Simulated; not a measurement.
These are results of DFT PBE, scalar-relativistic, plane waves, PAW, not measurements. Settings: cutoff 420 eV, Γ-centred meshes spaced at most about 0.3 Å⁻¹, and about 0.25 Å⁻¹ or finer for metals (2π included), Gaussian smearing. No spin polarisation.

These are static total energies at zero pressure.

Question: Which of these relaxed structures of Ca2GeN2 is the lowest in energy?
A.

```cif
data_structure
_symmetry_space_group_name_H-M 'P4_2/mbc'
_symmetry_Int_Tables_number 135
_cell_length_a 11.2367
_cell_length_b 11.2367
_cell_length_c 5.0504
_cell_angle_alpha 90.000
_cell_angle_beta 90.000
_cell_angle_gamma 90.000
_cell_volume 637.68
loop_
_atom_site_label
_atom_site_type_symbol
_atom_site_symmetry_multiplicity
_atom_site_Wyckoff_symbol
_atom_site_fract_x
_atom_site_fract_y
_atom_site_fract_z
_atom_site_occupancy
Ca1 Ca 8 h 0.52110 0.85007 0.50000 1
Ca2 Ca 8 h 0.42565 0.36691 0.00000 1
Ge1 Ge 8 h 0.24521 0.34414 0.50000 1
N1 N 8 h 0.16327 0.49177 0.50000 1
N2 N 8 h 0.63575 0.41075 0.00000 1
```

B.

```cif
data_structure
_symmetry_space_group_name_H-M 'Cmmm'
_symmetry_Int_Tables_number 65
_cell_length_a 6.1796
_cell_length_b 7.7446
_cell_length_c 3.5344
_cell_angle_alpha 90.000
_cell_angle_beta 90.000
_cell_angle_gamma 90.000
_cell_volume 169.15
loop_
_atom_site_label
_atom_site_type_symbol
_atom_site_symmetry_multiplicity
_atom_site_Wyckoff_symbol
_atom_site_fract_x
_atom_site_fract_y
_atom_site_fract_z
_atom_site_occupancy
Ca1 Ca 4 i 0.50000 0.69568 0.00000 1
Ge1 Ge 2 c 0.50000 0.00000 0.50000 1
N1 N 4 f 0.25000 0.25000 0.50000 1
```

Answer: A. The other, B, lies 0.75 eV/atom higher. Forms: A P4_2/mbc; B Cmmm. Counting N atoms around Ca and Ge (those within 1.25 times the shortest such distance or 1.15 times the sum of covalent radii, 1.27 where that leaves under three; the shortest distance is added where it exceeds 1.18 times the sum of covalent radii): A has Ca 5, Ge 2; B has Ca 4, Ge 4 from 2.5 Å. Origin: A, reached from a Materials Project cell; B, invented.

Cells relaxed within their symmetry can be saddle points. Some candidate types were left out of the draw beforehand, so a known form may be missing.
